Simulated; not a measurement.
Tl: levels along high-symmetry lines

```
CELL_PARAMETERS angstrom
3.45600 0.00000 0.00000
-1.72800 2.99298 0.00000
0.00000 0.00000 5.52500
ATOMIC_POSITIONS crystal
Tl 0.33333 0.66667 0.25000
Tl 0.66667 0.33333 0.75000
```

Atom numbers follow the list: Tl1, Tl2.

Structure: COD 9008519, as refined from experiment and not relaxed.

Spin–orbit coupling is left out, though it moves levels of the heavy atoms by tenths of an eV or more.

Method: DFT, r2SCAN, all-electron LAPW, scalar-relativistic.

Sampling and basis: a Γ-centred 11×11×6 k mesh, Fermi–Dirac smearing of 0.05 eV, basis error target 0.5 meV/atom, no spin polarisation.

Points in fractions of the reciprocal vectors of this cell: Γ (0, 0, 0), M (0.5, 0, 0), K (0.333, 0.333, 0), A (0, 0, 0.5), L (0.5, 0, 0.5), H (0.333, 0.333, 0.5). The path runs Γ–M–K–Γ–A–L–H–A–L. Energies are in eV from the Fermi level; (×n) counts levels within 4 meV of each other, which need not be degenerate by symmetry.

Problem. Metal or insulator at this level of theory?

Solution. No gap opens: metallic or semimetallic.

Problem. Tabulate bands 33 to 38, counted from the lowest band of the run, along the path.

Solution. 
| k (1/Å) | point | band 33 | band 34 | band 35 | band 36 | band 37 | band 38 |
| --- | --- | --- | --- | --- | --- | --- | --- |
| 0.00 | Γ | -10.44 | -5.35 | -2.89 | 8.23 | 8.23 | 10.40 |
| 0.21 |  | -10.24 | -5.22 | -2.63 | 6.27 | 7.41 | 9.08 |
| 0.42 |  | -9.64 | -4.84 | -1.91 | 3.31 | 6.11 | 6.99 |
| 0.63 |  | -8.62 | -4.25 | -0.81 | 0.63 | 4.39 | 5.00 |
| 0.84 |  | -7.25 | -4.04 | -0.96 | 0.52 | 1.99 | 4.27 |
| 1.05 | M | -6.05 | -4.88 | -0.70 | 0.55 | 1.41 | 4.01 |
| 1.17 |  | -6.00 | -4.84 | -0.68 | 0.63 | 1.49 | 3.52 |
| 1.29 |  | -5.85 | -4.72 | -0.66 | 0.86 | 1.72 | 2.56 |
| 1.41 |  | -5.61 | -4.59 | -0.76 | 1.24 | 1.78 | 2.10 |
| 1.53 |  | -5.26 | -4.56 | -1.08 | 1.57 | 1.71 | 2.62 |
| 1.66 | K | -4.83 | -4.83 | -1.28 | 1.87 | 1.87 | 2.92 |
| 1.90 |  | -6.31 | -3.94 | -0.44 | 0.43 | 1.57 | 3.24 |
| 2.14 |  | -8.02 | -3.97 | -0.18 | 0.84 | 1.49 | 5.24 |
| 2.38 |  | -9.36 | -4.67 | -1.60 | 3.08 | 4.01 | 7.63 |
| 2.63 |  | -10.18 | -5.18 | -2.55 | 6.02 | 6.74 | 9.43 |
| 2.87 | Γ | -10.44 | -5.35 | -2.89 | 8.23 | 8.23 | 10.40 |
| 2.98 |  | -10.38 | -5.81 | -2.31 | 8.28 | 8.28 | 10.34 |
| 3.10 |  | -10.21 | -6.66 | -1.13 | 8.41 | 8.41 | 8.88 |
| 3.21 |  | -9.92 | -7.51 | 0.29 | 7.07 | 8.63 | 8.63 |
| 3.32 |  | -9.50 | -8.29 | 1.85 | 5.27 | 8.92 | 8.92 |
| 3.44 | A | -8.95 | -8.95 | 3.51 | 3.51 | 9.25 | 9.25 |
| 3.65 |  | -8.75 | -8.75 | 3.61 | 3.61 | 7.55 | 7.55 |
| 3.86 |  | -8.15 | -8.15 | 3.42 | 3.42 | 5.32 | 5.32 |
| 4.07 |  | -7.17 | -7.17 | 1.33 | 1.33 | 5.32 | 5.32 |
| 4.28 |  | -5.89 | -5.89 | -1.00 | -1.00 | 5.99 | 5.99 |
| 4.49 | L | -4.95 | -4.95 | -2.30 | -2.30 | 5.75 | 5.75 |
| 4.61 |  | -4.91 | -4.91 | -2.23 | -2.23 | 4.79 | 4.79 |
| 4.73 |  | -4.79 | -4.79 | -1.99 | -1.99 | 3.39 | 3.39 |
| 4.85 |  | -4.61 | -4.61 | -1.62 | -1.62 | 2.01 | 2.01 |
| 4.97 |  | -4.41 | -4.41 | -1.18 | -1.18 | 0.84 | 0.84 |
| 5.09 | H | -4.29 | -4.29 | -0.91 | -0.91 | 0.29 | 0.29 |
| 5.33 |  | -5.06 | -5.06 | -0.64 | -0.64 | 1.52 | 1.52 |
| 5.58 |  | -6.60 | -6.60 | 1.07 | 1.07 | 3.46 | 3.46 |
| 5.82 |  | -7.89 | -7.89 | 3.21 | 3.21 | 5.11 | 5.11 |
| 6.06 |  | -8.68 | -8.68 | 3.64 | 3.64 | 7.26 | 7.26 |
| 6.30 | A | -8.95 | -8.95 | 3.51 | 3.51 | 9.25 | 9.25 |

Cost: the run behind this (2 atoms in its input) needed 39 s of wall time on one thread of Arm Neoverse V1, with a peak memory of 0.5 GiB. The command was `dft run input.yaml --threads 1 --pin off --max-ram 2048MiB --backend cpu --events-out ev --progress --plain --runs-dir out`. The host was shared with other jobs. The program was a development build.
